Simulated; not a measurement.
## Structure relaxation of CsC₈

All numbers below come from an electronic-structure code, DFT PBE, scalar-relativistic, plane waves, PAW. Cutoff 420 eV, Γ-centred k mesh, Gaussian smearing, no spin polarisation in the final step.

A relaxed cell is given with its space group left out.

```
Cs C
1.0
     4.97260    0.00000    0.00000
    -2.48630    4.30640    0.00000
     0.00000    0.00000    6.11982
Cs C
1 8
Direct
  0.00000 0.00000 0.50000
  0.16656 0.33312 0.00000
  0.83344 0.16656 0.00000
  0.33312 0.16656 0.00000
  0.66688 0.83344 0.00000
  0.16656 0.83344 0.00000
  0.83344 0.66688 0.00000
  0.33333 0.66667 0.00000
  0.66667 0.33333 0.00000
```

Energies over the elements count from the elements' standard structures at the same level, with no empirical corrections.

Q: What space group does it have?

A: P6/mmm (No. 191). Conventional cell: a = 4.973 Å, c = 6.120 Å. Cs is coordinated by 12 C at 3.38 Å; C on Wyckoff site l (6 atoms of the primitive cell) is coordinated by 3 C at 1.43–1.44 Å; C on Wyckoff site c (2 atoms of the primitive cell) is coordinated by 3 C at 1.44 Å.

Q: What is its formation energy per atom?

A: -0.05 eV/atom.

Q: Is it a metal?

A: Yes, bands cross the Fermi level on the 12×12×6 mesh.

The final run used a 12×12×6 mesh on its 9-atom cell and 0.10 eV smearing. The k mesh leaves about 4 meV/atom of noise in metals.

Cost: 2 runs of about 0.99 core-minutes in all, on Intel Xeon 6975P-C (Granite Rapids) (shared hosts).